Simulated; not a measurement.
Space group Pm-3m (No. 221). a = 3.862 Å, b = 3.862 Å, c = 3.862 Å, α = 90.00°, β = 90.00°, γ = 90.00°
| atom | site | symmetry | x | y | z |
| --- | --- | --- | --- | --- | --- |
| Cd | 1b | m-3m | 0.5000 | 0.5000 | 0.5000 |
| Ni | 3d | 4/mm.m | 0.5000 | 0.0000 | 0.0000 |
| C | 1a | m-3m | 0.0000 | 0.0000 | 0.0000 |

Equation of state of this CdNi$_{3}$C structure (not necessarily the ground state), with shape and atoms relaxed at each volume where symmetry leaves them free. It has no gap at any of these volumes. Theory: DFT PBE, scalar-relativistic, plane waves, PAW.

Cutoff 420 eV; k points 10×10×10 on the computed 5-atom cell (Γ-centred); Gaussian smearing, width 0.10 eV; no spin polarisation.

```tsv
V (Å³/atom)	E − E(largest V) (meV/atom)	P (GPa)
10.139	66.21	31.97
10.484	8.66	21.79
10.830	-28.74	13.24
11.176	-49.21	6.05
11.521	-55.47	0.00
11.867	-49.74	-5.09
12.213	-33.96	-9.37
12.673	0.00	-14.03
```

Q: Fit a third-order Birch–Murnaghan equation to E(V).

A: V0 = 11.52 Å³/atom, B0 = 185 GPa, B0' = 4.8.

Spin polarisation was left out, and a magnetic state may lie lower.

Wall times with 5 atoms in the input, where recorded: PBE single point (7 runs), 6.1 to 7.2 s each; PBE cell relaxation, 32 s. They ran on one thread (processor not recorded). This isn't a like-for-like benchmark. The program was a development build.
